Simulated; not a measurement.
Here is a calculation.

File input:

```
crystal:
  lattice:
    - [4.208933, 0.0, 0.0]
    - [0.0, 4.208933, 0.0]
    - [0.0, 0.0, 4.208933]
  atoms:
    - { symbol: Pb, position: [0.5, 0.5, 0.5] }
    - { symbol: Zr, position: [0.0, 0.0, 0.0] }
    - { symbol: O, position: [0.0, 0.5, 0.0] }
    - { symbol: O, position: [0.0, 0.0, 0.5] }
    - { symbol: O, position: [0.5, 0.0, 0.0] }
hamiltonian:
  xc: hse06
  pseudopotentials: { kind: paw }
kpoints:
  mp_grid: { grid: [4, 4, 4] }
scf:
  occupations: { method: fermi_dirac, width: 0.05 }
output:
  forces: true
  stress: true
  eigenvalues: true
  write_density: true
  write_potential: true
  elf: true
  volumetric_format: npy
```

Task: Estimate the band gap on the k mesh.

Result: 3.47 eV, direct.

Task: Estimate the pressure.

Result: -6.7 GPa.

Caveat: the pressure holds a Pulay correction of +0.4 GPa for the finite cutoff; spin-orbit coupling is left out, which as a rule narrows the gap of such compounds by several tenths of an eV; the PAW data sets come from PBE, with cores solved anew for the run's functional, which leaves a small shift of forces and pressure; the thresholds are loose for stress. A k mesh can miss the band edges.

The HSE06 single point behind this (5 atoms in its input) took 21 s on one NVIDIA H100 GPU, with 2 threads of AMD EPYC 7R13 (Zen 3). The host was shared with other jobs. The program was a development build.
